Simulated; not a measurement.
The system is Si.

```
CELL_PARAMETERS angstrom
-3.32782 3.32782 3.32782
3.32782 -3.32782 3.32782
3.32782 3.32782 -3.32782
ATOMIC_POSITIONS crystal
Si 0.70311 0.70311 0.70311
Si 0.50000 0.00000 0.79689
Si 0.00000 0.79689 0.50000
Si 0.79689 0.50000 0.00000
Si 0.29689 0.29689 0.29689
Si 0.50000 0.00000 0.20311
Si 0.00000 0.20311 0.50000
Si 0.20311 0.50000 0.00000
```

This isn't the form of Si at room conditions, which is diamond.

Base run:

```yaml
Program: an electronic-structure code
Functional: r2SCAN
Potentials_or_basis: built-in PAW
Cutoff: 500 eV
Density_cutoff: 2000 eV
k_mesh: 6 × 6 × 6
Occupations: fermi-dirac, width 0.05 eV
Spin: no spin polarisation
```

Its results: band gap on the k mesh none (metal or under the smearing width); pressure -0.8 GPa; largest force 0.189 eV/Å.

Q: The run is repeated on the same cell with these changes: functional from r2SCAN to LDA; cutoff from 500 eV to 420 eV; density cutoff from 2000 eV to 1680 eV. What comes out?

A: Band gap on the k mesh none (metal or under the smearing width); pressure -3.6 GPa; largest force 0.083 eV/Å.

Caveats: the PAW data sets come from PBE, with cores solved anew for the run's functional, which leaves a small shift of forces and pressure.

Not every run made on this cell is shown here.

Wall time of the runs with 8 atoms in the input: LDA band structure, 10 s on 4 threads of Intel Xeon at 2.5 GHz (Skylake/Cascade Lake); r2SCAN band structure, 11 s on 4 threads of Arm Neoverse V1. This isn't a like-for-like benchmark. The hosts were shared with other jobs. The program was a development build.
